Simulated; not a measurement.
O-17 NMR of the central transition in RbLuS2O8

Cell: a Materials Project structure (computed, not necessarily an observed phase), taken as it stands.

Space group P2/c (No. 13); a = 8.9052, b = 5.1168, c = 7.7148 Å, β = 95.28°.

```csv
site,Wyckoff,site symmetry,x,y,z
Rb,2f,2,0.5000,0.1886,0.7500
Lu,2e,2,0.0000,0.8954,0.2500
S,4g,1,0.7890,0.3210,0.3449
O9,4g,1,0.1703,0.4070,0.7007
O10,4g,1,0.6463,0.6828,0.9227
O11,4g,1,0.0809,0.2041,0.0379
O14,4g,1,0.2142,0.1486,0.3124
```

One atom of each set is listed.

All values are calculated (DFT, PBE, plane waves and PAW, scalar-relativistic, 420 eV cutoff, Γ-centred 3×5×3 k-points, Fermi–Dirac smearing 0.02 eV), not measured.

O-17 has I = 5/2 and Q = -25.58 mb (Pyykkö 2018); at 16.4 T its Larmor frequency is ν₀ = 94.7 MHz. Only the quadrupole interaction is simulated: positions count from each site's isotropic chemical shift, and J coupling is left out, as are shift anisotropy and dipolar coupling, which fast spinning averages.

Task: Give C_Q, η, the quadrupolar product P_Q = |C_Q|(1 + η²/3)^½, the second-order isotropic shift and the breadth of the pattern (fast magic-angle spinning) for each O site.

Result: 

```csv
site,first shell,C_Q (MHz),η,P_Q (MHz),δ_QIS (ppm),breadth (kHz)
O9,"1 S at 1.49 Å, 1 Lu at 2.22 Å, angle 151°; also 1 Rb at 3.13 Å",-8.64,0.07,8.64,-50.0,10.4
O10,1 S at 1.45 Å; also 3 Rb at 3.02–3.14 Å,-7.83,0.11,7.85,-41.2,8.64
O11,1 S at 1.52 Å; also 2 Lu at 2.33–2.43 Å,-8.35,0.27,8.45,-47.8,10.4
O14,"1 S at 1.50 Å; also 1 Lu at 2.32 Å, 1 Rb at 3.15 Å",-7.99,0.16,8.03,-43.2,9.16
```

δ_QIS = −(ν_Q²/30ν₀²)[I(I+1) − 3/4](1 + η²/3) × 10⁶ ppm with ν_Q = 3|C_Q|/[2I(2I−1)]; it falls as 1/B₀² in ppm, and the breadth as 1/B₀ in kHz.

At O10, O11 and O14 V_zz points along its bond to S (within 6°) in each case. At O9 V_zz points along the shorter of its two bonds, to S (within 2°).

The largest force is 0.3 eV/Å, so the atoms aren't at the calculated equilibrium and relaxing them would move these values. Without spin–orbit coupling the gradients at and beside Lu can be off by some per cent, at some sites by more.

The run took 78 s of wall time (78 s of CPU time) and 0.93 GiB at its peak, on 1 thread of Arm Neoverse V2 (aarch64; 8 cores open to the job, memory cap 2.5 GiB, no GPU), a shared host with a load of 1.0 a core.
